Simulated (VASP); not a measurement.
Write the native input for VASP 6.6.1 that does the following.

| Item | Value |
| --- | --- |
| Task | relaxation of cell and atoms |
| Functional | PBEsol |
| Potentials or basis | VASP PAW PBE potentials, release 64 (Si, Rh_pv) |
| Cutoff | 600 eV |
| k mesh | 8 × 8 × 8 |
| Occupations | methfessel-paxton, width 0.1 eV |
| Spin | no spin polarisation |
| Further INCAR settings | ALGO = Normal; EDIFF = 1e-06; IBRION = 2; EDIFFG = -0.01; NSW = 90; ISIF = 3 |

The structure of SiRh lies in POSCAR:

```
SiRh
1.0
    4.6860786900      0.0000000000      0.0000000000
    0.0000000000      4.6860786900      0.0000000000
    0.0000000000      0.0000000000      4.6860786900
Si Rh
4 4
Direct
    0.1580988800      0.3419011200      0.6580988800
    0.3419011200      0.6580988800      0.1580988800
    0.6580988800      0.1580988800      0.3419011200
    0.8419011200      0.8419011200      0.8419011200
    0.8467072700      0.6532927300      0.3467072700
    0.6532927300      0.3467072700      0.8467072700
    0.3467072700      0.8467072700      0.6532927300
    0.1532927300      0.1532927300      0.1532927300
```

The cell comes from a database or a generator and needn't be the stable form of this composition.

One way to write it, as run:

INCAR

```
SYSTEM = SiRh
PREC     = Accurate       ! precision mode
ENCUT    = 600            ! plane-wave cutoff, eV
EDIFF    = 1E-6           ! SCF threshold, eV
ISMEAR   = 1              ! smearing method
SIGMA    = 0.1            ! smearing width, eV
LREAL    = .FALSE.        ! projectors in reciprocal space
LASPH    = .TRUE.         ! aspherical terms in the spheres
NELM     = 80             ! most SCF steps
ALGO     = Normal         ! electronic algorithm
ISIF     = 3              ! what is computed and relaxed
LWAVE    = .FALSE.        ! write WAVECAR
LCHARG   = .FALSE.        ! write CHGCAR
GGA      = PS             ! functional
IBRION   = 2              ! ionic algorithm
NSW      = 90             ! ionic steps
EDIFFG   = -0.01          ! ionic threshold
KPAR     = 4
```

KPOINTS

```
regular mesh
0
G
  8 8 8
  0 0 0
```

Potentials or basis: VASP PAW PBE potentials, release 64 (Si, Rh_pv).

Run with:

```console
$ cat potpaw_PBE.64/Si/POTCAR potpaw_PBE.64/Rh_pv/POTCAR > POTCAR
$ mpirun -np 4 vasp_std > vasp.out
```

It gave:

* Relaxed volume: 12.76 Å³/atom
* Relaxed cell: a = 4.673 Å, b = 4.673 Å, c = 4.673 Å, α = 90.00°, β = 90.00°, γ = 90.00°
* Space group after relaxing (to 0.05 Å): P2_13 (No. 198)
* Energy gained by relaxing: 0.7 meV/atom
* Ionic steps: 5
* Pressure after relaxing: 0.0 GPa
* Largest force after relaxing: 0.008 eV/Å
* Band gap on the k mesh: none (metal or under the smearing width)

Caveat: the PAW data sets were made with another functional, which shifts forces and pressure a little.

Run time: 2.1 min on 4 MPI ranks on AMD EPYC 9R45 (Zen 5), on a shared host, peak memory 0.35 GiB a rank.
